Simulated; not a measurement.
The following input was run with an electronic-structure code.

```yaml
crystal:
  lattice:
    - [2.8941129286, 0.0, 0.0]
    - [0.0116739331, 2.8940893841, 0.0]
    - [0.0, 0.0, 27.9110424764]
  atoms:
    - { symbol: O, position: [0.5000183007, 0.5000980505, 0.3045389655] }
    - { symbol: Cu, position: [0.5001163512, 0.0001163512, 0.3501483715] }
    - { symbol: O, position: [0.5002144017, 0.5001346518, 0.3957577775] }
    - { symbol: Cu, position: [0.0002327024, 0.5002327024, 0.4413671835] }
    - { symbol: O, position: [0.5002393899, 0.500325761, 0.4869356298] }
    - { symbol: Cu, position: [0.5002993113, 0.0003277536, 0.53257437] }
    - { symbol: O, position: [0.5003599103, 0.5003324621, 0.5781519771] }
    - { symbol: Cu, position: [0.0003582732, 0.5003653478, 0.6203989066] }
    - { symbol: B, position: [0.5003582732, 1.0003653478, 0.6461951484] }
basis:
  ecutwfc: 420
kpoints:
  mp_grid: { grid: [10, 10, 1] }
hamiltonian:
  xc: pbesol
scf:
  occupations: { method: gaussian, width: 0.1 }
output:
  forces: true
  eigenvalues: true
relax:
  adjacent_minimum: "off"
  f_tol: 0.03
  max_steps: 70
  constraints: [{ sites: [0, 1, 2, 3] }]
efield:
  axis: 3
  dipole_correction: true
  ramp_width: 0.04
```

Run as
```bash
dft run input.yaml --threads 2 --pin off --max-ram 5120MiB --backend cpu --events-out ev --progress --plain --runs-dir out
```

Theory: DFT PBEsol, scalar-relativistic, plane waves, PAW.

Part of what the program printed, abridged (final results; tables in files aren't shown):

```
SCF converged after 3 iterations
Free energy (F): -28741.328199 eV
Harris-Foulkes:  -28741.328199 eV  (|F-HF|=2.22e-8)
Internal energy: -28741.303252 eV  (E = F + TS)
E sigma→0 (E₀):  -28741.315725 eV
Entropy (-TS):   -0.024946 eV (-2.772 meV/atom)
Fermi energy:    0.339152 eV
Dipole field:    D = 0.128660 V/Å  (p = 0.166221 e·Å, saw-weighted, corrected)
Work function:   Φ+ = 4.8370 eV   Φ− = 8.4280 eV
Levels:          The Fermi level and band energies are counted from a zero that moves with the ramp; work functions are not
--- Per-component energies (eV) ---
  E_band       = -2926.399415
  E_kinetic    = 1917.422383
  E_local      = -226649.210821  (includes V_loc(G=0)·N_el)
  E_nonlocal   = 1759.944976
  E_hartree    = 111407.170026
  E_xc         = -670.297695
  E_vxc        = -861.484513  (∫ρ·V_xc dr)
  E_paw        = -7168.904246  (= ΣΔE_a)
  E_vpaw       = -1904.764663  (= ΣTr[D̂ρ^β])
  E_aug_tail   = 0.010588  (compensation charges beyond the density's cutoff)
  E_efield     = 0.010693  (sawtooth field / dipole correction)
  E_vefield    = -2.630371  (∫n·V_field dr)
  E_ewald      = 90661.570173
  E_core_change = 0.980671  (= ΣΔE_core)
  E_smearing   = -0.024946  (= −TS)
--- Forces (eV/Å), atoms counted from 1 ---
  atom   1  O      0.00031126     0.00022044     2.31874352
  atom   2  Cu    -0.00007825     0.00011307    -1.98457185
  atom   3  O      0.00003931    -0.00017931    -0.30976476
  atom   4  Cu    -0.00026297    -0.00016122    -0.02434870
  atom   5  O      0.00005040    -0.00000795     0.00275949
  atom   6  Cu    -0.00008996     0.00003011    -0.01506147
  atom   7  O      0.00004044    -0.00027038    -0.01063096
  atom   8  Cu    -0.00013645     0.00000529     0.01107205
  atom   9  B      0.00012643     0.00025015     0.01177118
--- Band table (eV; the first three rows and the last of 52) ---
  k-point 0: bands = ["-112.8846", "-112.4545", "-112.1765", "-112.1209", "-70.5479", "-70.5346", "-70.1943", "-70.1462", "-70.0801", "-69.8356", "-69.7983", "-69.7715", "-69.7623", "-69.5057", "-69.4916", "-69.3616", "-19.5824", "-18.9867", "-18.3707", "-16.6334", "-9.7362", "-7.4771", "-5.8061", "-5.3966", "-5.3418", "-5.2125", "-4.4601", "-3.8042", "-3.7683", "-3.5745", "-3.4856", "-3.3657", "-3.3197", "-3.1539", "-3.0659", "-3.0302", "-2.7976", "-2.5317", "-2.4759", "-2.3726", "-2.1587", "-2.0862", "-2.0773", "-2.0429", "-1.9760", "-1.7810", "-1.4208", "-1.2579", "-0.8242", "0.1811", "0.6749", "0.8982", "0.9602", "1.2340", "2.8565", "3.0131", "3.0994", "4.3548", "4.9781", "6.0403", "6.48 ...
  k-point 1: bands = ["-112.8845", "-112.4544", "-112.1764", "-112.1209", "-70.5489", "-70.5347", "-70.1957", "-70.1460", "-70.0800", "-69.8355", "-69.7997", "-69.7714", "-69.7622", "-69.5056", "-69.4928", "-69.3615", "-19.5312", "-18.9338", "-18.3419", "-16.6044", "-9.6036", "-7.4294", "-5.7356", "-5.4116", "-5.3835", "-5.2539", "-4.4631", "-4.1114", "-3.7801", "-3.6339", "-3.5776", "-3.5042", "-3.2641", "-3.1837", "-3.0795", "-3.0476", "-2.8435", "-2.6713", "-2.3964", "-2.2877", "-2.2794", "-2.1148", "-2.1098", "-2.0150", "-1.7761", "-1.7310", "-1.5101", "-1.1515", "-0.7755", "0.1898", "0.2263", "0.8901", "0.9347", "1.4342", "2.5475", "3.1715", "3.2735", "4.5895", "5.1715", "6.2025", "6.55 ...
  k-point 2: bands = ["-112.8843", "-112.4542", "-112.1762", "-112.1207", "-70.5518", "-70.5348", "-70.1992", "-70.1456", "-70.0798", "-69.8353", "-69.8034", "-69.7710", "-69.7618", "-69.5054", "-69.4957", "-69.3613", "-19.3952", "-18.7913", "-18.2639", "-16.5252", "-9.2194", "-7.3050", "-5.6716", "-5.5168", "-5.3864", "-5.3515", "-5.0157", "-4.4442", "-3.9851", "-3.8284", "-3.7347", "-3.5649", "-3.3932", "-3.1996", "-3.0134", "-2.9557", "-2.6826", "-2.6115", "-2.4964", "-2.3466", "-2.2229", "-2.1801", "-2.1661", "-1.9488", "-1.6799", "-1.5965", "-1.5671", "-1.1793", "-0.6709", "-0.3447", "0.3457", "0.5151", "0.8766", "1.3131", "2.0596", "3.7895", "3.9664", "5.1246", "5.6947", "6.3074", "6.8 ...
  k-point 51: bands = ["-112.8831", "-112.4531", "-112.1750", "-112.1195", "-70.5598", "-70.5469", "-70.2075", "-70.1437", "-70.0780", "-69.8494", "-69.8121", "-69.7685", "-69.7601", "-69.5160", "-69.5023", "-69.3722", "-18.4484", "-18.2090", "-17.6738", "-15.9875", "-7.3248", "-6.3893", "-6.3425", "-5.7024", "-5.4972", "-5.4827", "-5.4742", "-5.2658", "-4.5115", "-4.2592", "-3.6360", "-3.6258", "-3.3539", "-3.0483", "-2.9757", "-2.8696", "-2.7151", "-2.6948", "-2.4841", "-2.3843", "-2.3116", "-2.1014", "-2.0614", "-2.0522", "-1.9351", "-1.5329", "-1.0705", "-0.9946", "-0.9830", "-0.8705", "-0.5376", "-0.2430", "0.9052", "0.9320", "1.6380", "2.8721", "3.6549", "4.5656", "4.6942", "6.4599", " ...
--- Relaxed structure (6 steps of the walk, 6 accepted, 0 SCFs on fresh bases) ---
  F+E_penalty+E_count = -28741.32819859 eV   max|allowed force component| = 1.506e-2 eV/Å
  atoms:
    - { symbol: O, position: [0.5000183007, 0.50009805, 0.30453896] }
    - { symbol: Cu, position: [0.5001163512, 0.00011635, 0.35014837] }
    - { symbol: O, position: [0.5002144017, 0.5001346518, 0.39575777] }
    - { symbol: Cu, position: [0.00023270, 0.50023270, 0.44136718] }
    - { symbol: O, position: [0.50023989, 0.50030938, 0.48682876] }
    - { symbol: Cu, position: [0.50028323, 0.00030926, 0.53202684] }
    - { symbol: O, position: [0.50030926, 0.50030548, 0.57709595] }
    - { symbol: Cu, position: [0.00031078, 0.50040051, 0.63351932] }
    - { symbol: B, position: [0.50030469, 1.00039715, 0.64391480] }
```

The relaxation met its thresholds.

Time: 3.9 min on 2 threads of Arm Neoverse V2 (shared host), peak memory 0.83 GiB.

Spin polarisation was left out, and a magnetic state may lie lower.